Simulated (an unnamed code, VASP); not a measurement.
**Two plane-wave programs on Sc**

INCAR

```
SYSTEM = Sc
PREC = Accurate
ENCUT = 600
EDIFF = 1E-6
ISMEAR = 0
SIGMA = 0.1
LREAL = .False.
LASPH = .True.
NELM = 100
ALGO = Normal
ISIF = 3
LWAVE = .False.
LCHARG = .False.
GGA = PS
IBRION = 2
NSW = 80
EDIFFG = -0.05
```

File KPOINTS:

```
Automatic mesh
0
Gamma
  8 8 8
  0 0 0
```

The input POSCAR:

```
Sc
1.0
   -1.6741591748      1.6741591748      1.6741591748
    1.6741591748     -1.6741591748      1.6741591748
    1.6741591748      1.6741591748     -1.6741591748
Sc
1
Direct
    0.0000000000      0.0000000000      0.0000000000
```

Input for the unnamed code:

```yaml
crystal:
  lattice:
    - [-1.6741591748, 1.6741591748, 1.6741591748]
    - [1.6741591748, -1.6741591748, 1.6741591748]
    - [1.6741591748, 1.6741591748, -1.6741591748]
  atoms:
    - { symbol: Sc, position: [0.0, 0.0, 0.0] }
basis:
  ecutwfc: 420
kpoints:
  mp_grid: { grid: [8, 8, 8] }
hamiltonian:
  xc: pbesol
scf:
  occupations: { method: gaussian, width: 0.1 }
output:
  forces: true
  stress: true
  eigenvalues: true
relax:
  adjacent_minimum: "off"
  f_tol: 0.05
  max_steps: 60
  cell: { stress_tol: 0.5 }
```

Alike in both runs: task relaxation of cell and atoms; functional PBEsol; k mesh 8 × 8 × 8; occupations gaussian, width 0.1 eV; no spin polarisation.

|  | VASP | unnamed code |
| --- | --- | --- |
| version | VASP 6.6.1 | unnamed code |
| potentials or method | VASP PAW PBE potentials, release 64 (Sc_sv) | scalar-relativistic, plane waves, PAW |
| plane-wave cutoff (eV) | 600 | 420 |
| valence electrons in the cell | 11 | 11 |

VASP gave:

```
gap on the k mesh at the Fermi level, each at its own relaxed structure (eV) : none
relaxed volume (Å³/atom)                                                     : 23.79
relaxed cell length with the largest relative difference (Å)                 : 3.138
energy change over the relaxation (meV/atom)                                 : -262
```

Task: Estimate the unnamed code's values.

Result: gap on the k mesh at the Fermi level, each at its own relaxed structure (eV): none; relaxed volume (Å³/atom): 23.75; relaxed cell length with the largest relative difference (Å): 3.136; energy change over the relaxation (meV/atom): -260.

A gap of «none» marks a metal or a gap that the smearing closes.

Caveats: the volume moved by over 15 % (VASP); the PAW data sets were made with another functional, which shifts forces and pressure a little (VASP). Zero-point motion and thermal expansion aren't in these numbers.

Cost of the runs:

|  | unnamed code | VASP |
| --- | --- | --- |
| wall time | 2.8 s | not given |
| run on | 1 thread | 1 core |
| processor | Arm Neoverse V1 | Intel Xeon 6975P-C (Granite Rapids) |
| launch command | `dft run input.yaml --threads 1 --pin off --max-ram 2560MiB --backend cpu --events-out ev --progress --plain --runs-dir out` | `mpirun -np 1 vasp_std > vasp.out` |

Each run was timed once on a host shared with other jobs, which can slow it. The unnamed code's time covers its whole relaxation, of 5 steps. The unnamed code was a development build. These times show the scale of the cost.
